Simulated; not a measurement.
Trial inputs on CaSi2

The reference input for the program (plane-wave DFT with PAW):

```yaml
crystal:
  lattice:
    - [1.9191307342, 1.108010646, 5.2785132902]
    - [-1.9191307342, 1.108010646, 5.2785132902]
    - [0.0, -2.216021292, 5.2785132902]
  atoms:
    - { symbol: Ca, position: [0.0, 0.0, 0.0] }
    - { symbol: Si, position: [0.80316045, 0.80316045, 0.80316045] }
    - { symbol: Si, position: [0.19683955, 0.19683955, 0.19683955] }
basis:
  ecutwfc: 420
kpoints:
  mp_grid: { grid: [6, 6, 6] }
hamiltonian:
  xc: pbe
scf:
  occupations: { method: gaussian, width: 0.1 }
output:
  forces: true
  stress: true
  eigenvalues: true
```

Command:

```bash
dft run input.yaml --threads 1 --pin off --max-ram 1331MiB --backend cpu --events-out ev --progress --plain --runs-dir out
```

The run converges in 6 SCF iterations on 32 irreducible k-points: pressure 0.33 GPa, largest force 0.050 eV/Å, no gap.

The inputs are trials, many of them unsound on purpose. Their numbers show the effect of the settings and aren't properties of the material. Each trial's input is given as a difference from the reference's; energies are extrapolated to zero smearing where there is one, and pressure is positive in compression. Charged cells sit in a uniform background, and their pressures hang on that convention.

Problem. Trial 1:

```diff
 basis:
-  ecutwfc: 420
+  ecutwfc: 250
 scf:
+  convergence: { dr2_threshold: "1e-10 eV" }
```

What happens?

Solution. The run converges in 9 SCF iterations on 32 irreducible k-points: energy 92.3 meV per atom above the reference, pressure 0.37 GPa (unreliable at so low a cutoff), largest force 0.072 eV/Å (unreliable too), no gap. It warns that the cutoff lies under the recommended one, 420 eV for these potentials.

Problem. Trial 2:

```diff
 scf:
-  occupations: { method: gaussian, width: 0.1 }
+  occupations: { method: fermi_dirac, width: 0.032 }
+  n_extra_bands: 8
```

What does the program give?

Solution. The run converges in 6 SCF iterations on 32 irreducible k-points: energy 0.03 meV per atom below the reference, pressure 0.33 GPa, largest force 0.056 eV/Å, no gap.

Problem. Trial 3:

```diff
 kpoints:
-  mp_grid: { grid: [6, 6, 6] }
+  mp_grid: { grid: [3, 3, 3] }
+md:
+  timestep: 2.0
+  n_steps: 6
+  ensemble: nvt_langevin
+  temperature: 600
+  initial_velocities: maxwell_boltzmann
+  seed: 83
```

What does the program give?

Solution. The trajectory runs its 6 steps, with temperatures 400, 403, 417, 461, 391, 352, 292 K; at its end: pressure 1.47 GPa, largest force 1.165 eV/Å. It warns that the SCF threshold is loose for the stress.

Problem. Trial 4 (volume scaled):

```diff
 crystal:
   lattice:
-    - [1.9191307342, 1.108010646, 5.2785132902]
-    - [-1.9191307342, 1.108010646, 5.2785132902]
-    - [0.0, -2.216021292, 5.2785132902]
+    - [2.0336999644, 1.1741572219, 5.5936326271]
+    - [-2.0336999644, 1.1741572219, 5.5936326271]
+    - [0.0, -2.3483144438, 5.5936326271]
 basis:
-  ecutwfc: 420
+  ecutwfc: "48 Ry"
 hamiltonian:
-  xc: pbe
+  xc: lda
```

How does this run end?

Solution. The run converges in 6 SCF iterations on 32 irreducible k-points: pressure -10.09 GPa, largest force 0.335 eV/Å, no gap.

Problem. Trial 5:

```diff
+total_charge: 0.1
 kpoints:
-  mp_grid: { grid: [6, 6, 6] }
+  mp_grid: { grid: [3, 3, 3] }
 scf:
-  occupations: { method: gaussian, width: 0.1 }
+  occupations: { method: methfessel_paxton }
```

How does this run end?

Solution. The run converges in 7 SCF iterations on 6 irreducible k-points: pressure 2.26 GPa (with the neutralising background of the charged cell), largest force 0.039 eV/Å, no gap.

Problem. Trial 6:

```diff
 kpoints:
-  mp_grid: { grid: [6, 6, 6] }
+  mp_grid: { grid: [5, 7, 4] }
 hamiltonian:
-  xc: pbe
+  xc: pbesol
```

What does the program give?

Solution. The run converges in 6 SCF iterations on 71 irreducible k-points: pressure -1.50 GPa, largest force 0.131 eV/Å, no gap. It warns that the mesh lowers the symmetry.

Wall time of the runs with 3 atoms in the input: PBE single point (4 runs), 1.9 to 4.1 s each; LDA single point, 6.9 s; PBEsol single point, 7.5 s; PBE dynamics run, 23 s. They ran on one thread (processor not recorded). The times give a sense of scale, and aren't a controlled comparison. The program was a development build.
